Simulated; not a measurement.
**GeSe: the effect of strain**

GeSe:

```xyz
2
Lattice="0.0000 2.8646 2.8085 2.8646 0.0000 2.8085 2.8646 2.8646 0.0000" Properties=species:S:1:pos:R:3 pbc="T T T"
Ge    5.6704    2.9172    2.8122
Se    2.9235    2.8121    2.8047
```

The cell comes from a database or a generator and needn't be the stable form of this composition.

The cell isn't the ideal one: strained by +2 %; all atoms moved at random, sigma 0.05 Å a component.

Alike in all runs:

| Item | Value |
| --- | --- |
| Program | unnamed code |
| Task | relaxation of the atoms |
| Functional | PBE |
| Potentials or basis | built-in PAW |
| Cutoff | 420 eV (not typed: the program's choice for these potentials) |
| k mesh | 8 × 8 × 8 |
| Occupations | fermi-dirac, width 0.05 eV |
| Spin | no spin polarisation |

Each run relaxes the cell or the atoms first.

One run gave: gap on the mesh 0.23 eV; pressure 3.6 GPa. Which strain did it use?
A. 0.02
B. -0.01
C. 0.01

B.

```tsv
strain	gap on the mesh (eV)	pressure (GPa)
0.02	0.10	0.5
-0.01	0.23	3.6
0.01	0.22	1.3
```

Caveats: the thresholds are loose for stress.

A k mesh can miss the band edges.

Timing: 3 timed runs behind this (PBE relaxation; inputs of 2 atoms) took 55 s to 3 min of wall time each, on 2 threads of Arm Neoverse V2. Launch command: `dft run input.yaml --threads 2 --pin off --max-ram 5632MiB --backend cpu --events-out ev --progress --plain --runs-dir out`. The hosts were shared with other jobs. The program was a development build.
